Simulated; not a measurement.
In:

```
In
1.0
    -1.88253    1.88253    1.88253
     1.88253   -1.88253    1.88253
     1.88253    1.88253   -1.88253
In
1
Direct
  0.00000 0.00000 0.00000
```

This isn't the form of In at room conditions, which is tetragonal.

```yaml
Program: an electronic-structure code
Task: relaxation of cell and atoms
Functional: BLYP
Potentials_or_basis: built-in PAW
Cutoff: "420 eV (not typed: the program's choice for these potentials)"
k_mesh: 10 × 10 × 10
Occupations: fermi-dirac, width 0.05 eV
Spin: no spin polarisation
```

At the start: volume 26.69 Å³/atom.

Where does the relaxation end?

It ends after 5 steps and the volume is 31.40 Å³/atom (+17.7 %); space group Im-3m (No. 229, to 0.05 Å).

Step by step:
| step | energy change (eV) | largest force (eV/Å) | volume (Å³) |
| --- | --- | --- | --- |
| 1 | 0.0000 | 0.0000 | 26.69 |
| 2 | -0.0637 | 0.0000 | 30.01 |
| 3 | -0.0681 | 0.0000 | 31.03 |
| 4 | -0.0684 | 0.0000 | 31.40 |
| 5 | -0.0689 | 0.0000 | 31.40 |

Final structure:
```cif
data_structure
_symmetry_space_group_name_H-M 'P 1'
_symmetry_Int_Tables_number 1
_cell_length_a 3.4425
_cell_length_b 3.4425
_cell_length_c 3.4425
_cell_angle_alpha 109.471
_cell_angle_beta 109.471
_cell_angle_gamma 109.471
_cell_volume 31.40
loop_
_atom_site_label
_atom_site_type_symbol
_atom_site_fract_x
_atom_site_fract_y
_atom_site_fract_z
_atom_site_occupancy
In1 In 0.00000 0.00000 0.00000 1
```

Caveat: the volume moved by over 15 %; the plane-wave basis is chosen anew once the cell has moved, so the energies of steps on either side of that aren't comparable; the PAW data sets come from PBE, with cores solved anew for the run's functional, which leaves a small shift of forces and pressure.

Timing: the BLYP cell relaxation behind this took 3.4 s (wall time) on 2 threads of Arm Neoverse V1, with a peak memory of 0.29 GiB. Command: `dft run input.yaml --threads 2 --pin off --max-ram 5632MiB --backend cpu --events-out ev --progress --plain --runs-dir out`. The host was shared with other jobs. The program was a development build.
